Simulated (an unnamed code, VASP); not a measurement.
Ni3Ge in VASP and in the unnamed code

File INCAR:

```
SYSTEM = Ni3Ge
ALGO     = Normal         ! electronic algorithm
EDIFF    = 1E-7           ! SCF threshold, eV
ENCUT    = 520            ! plane-wave cutoff, eV
GGA      = PE             ! functional
ISIF     = 2              ! what is computed and relaxed
ISMEAR   = 0              ! smearing method
LASPH    = .True.         ! aspherical terms in the spheres
LCHARG   = .False.        ! write CHGCAR
LREAL    = .False.        ! projectors in reciprocal space
LWAVE    = .False.        ! write WAVECAR
NBANDS   = 30             ! bands
NELM     = 100            ! most SCF steps
PREC     = Accurate       ! precision mode
SIGMA    = 0.1            ! smearing width, eV
```

KPOINTS

```
k-points
0
Gamma
  6 6 6
  0 0 0
```

Contents of POSCAR:

```
Ni3Ge
1.0
    3.5303340000      0.0000000000      0.0000000000
    0.0000000000      3.5303340000      0.0000000000
    0.0000000000      0.0000000000      3.5303340000
Ni Ge
3 1
Direct
    0.5000000000      0.0000000000      0.5000000000
    0.0000000000      0.5000000000      0.5000000000
    0.5000000000      0.5000000000      0.0000000000
    0.0000000000      0.0000000000      0.0000000000
```

Input for the unnamed code:

```yaml
crystal:
  lattice:
    - [3.530334, 0.0, 0.0]
    - [0.0, 3.530334, 0.0]
    - [0.0, 0.0, 3.530334]
  atoms:
    - { symbol: Ni, position: [0.5, 0.0, 0.5] }
    - { symbol: Ni, position: [0.0, 0.5, 0.5] }
    - { symbol: Ni, position: [0.5, 0.5, 0.0] }
    - { symbol: Ge, position: [0.0, 0.0, 0.0] }
basis:
  ecutwfc: 420
kpoints:
  mp_grid: { grid: [6, 6, 6] }
hamiltonian:
  xc: pbe
scf:
  occupations: { method: gaussian, width: 0.1 }
output:
  forces: true
  stress: true
  eigenvalues: true
```

The cell comes from a database or a generator and needn't be the stable form of this composition.

Alike in both runs: task single point; functional PBE; k mesh 6 × 6 × 6; occupations gaussian, width 0.1 eV; no spin polarisation.

|  | VASP | unnamed code |
| --- | --- | --- |
| version | VASP 6.6.1 | unnamed code |
| potentials or method | VASP PAW PBE potentials, release 64 (Ni, Ge_d) | scalar-relativistic, plane waves, PAW |
| plane-wave cutoff (eV) | 520 | 420 |
| valence electrons in the cell | 44 | 68 |

```tsv
	VASP	unnamed code	unnamed code less VASP
gap on the k mesh at the Fermi level (eV)	none	none	-
pressure (GPa)	8.6	8.5	-0.13
```

A gap of «none» marks a metal or a gap that the smearing closes. The two sets of potentials don't hold the same shells in valence.

Spin polarisation is off, so any magnetic state and its effect on volume and gap are missing.

How long it took:

- unnamed code: 4.1 s of wall time on 1 thread of an Arm Neoverse V1, started by `dft run input.yaml --threads 1 --pin off --max-ram 2560MiB --backend cpu --events-out ev --progress --plain --runs-dir out`.

Each time is that of a single run on a shared host, so it is rough. A run may also have computed things that aren't shown. The unnamed code was a development build. These times show the scale of the cost.
